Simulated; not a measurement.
The calculation used an electronic-structure code, DFT PBE, scalar-relativistic, plane waves, PAW. All cells share a 420 eV cutoff and Γ-centred k meshes spaced at most about 0.3 Å⁻¹ (2π included). No spin polarisation.

These are static total energies at zero pressure.

Question: Which of these relaxed structures of Sr₂ZrO₄ is the lowest in energy?
A. Space group I4/mmm (No. 139), tetragonal, a = 6.824 Å, c = 10.907 Å. Around Sr lie 4 O at 2.44 Å and 2 Zr at 3.41 Å; Zr has 4 O at 2.02 Å and 4 Sr at 3.41 Å; O has 1 Zr at 2.02 Å and 2 Sr at 2.44 Å.
B. Space group I4/mmm (No. 139), tetragonal, a = 4.150 Å, c = 12.806 Å. Sr is surrounded by 1 O at 2.40 Å, 8 O at 2.81–2.94 Å and 4 Zr at 3.49 Å; Zr has 6 O at 2.07–2.12 Å and 8 Sr at 3.49 Å; O on a site of symmetry 4mm has 1 Zr at 2.12 Å, 1 Sr at 2.40 Å and 4 Sr at 2.94 Å; around O on a site of symmetry mmm lie 2 Zr at 2.07 Å and 4 Sr at 2.81 Å.

Answer: B. The other, A, lies 0.66 eV/atom higher. Counting O atoms around Sr and Zr (those within 1.25 times the shortest such distance or 1.15 times the sum of covalent radii, 1.27 where that leaves under three; a plus sign parts nearer from farther groups): B has Sr 1+8, Zr 6; A has Sr 4, Zr 4. Origin: A, invented; B, reached from a Materials Project cell. Shaken at random and relaxed again, B came back.

Weakly bound directions are ill-defined at this level, which has no dispersion term (I4/mmm at 36.3 Å³/atom), and this can change margins and order among such cells. Cells without such a test can be saddle points. Some candidate types were left out of the draw beforehand, so a known form may be missing.
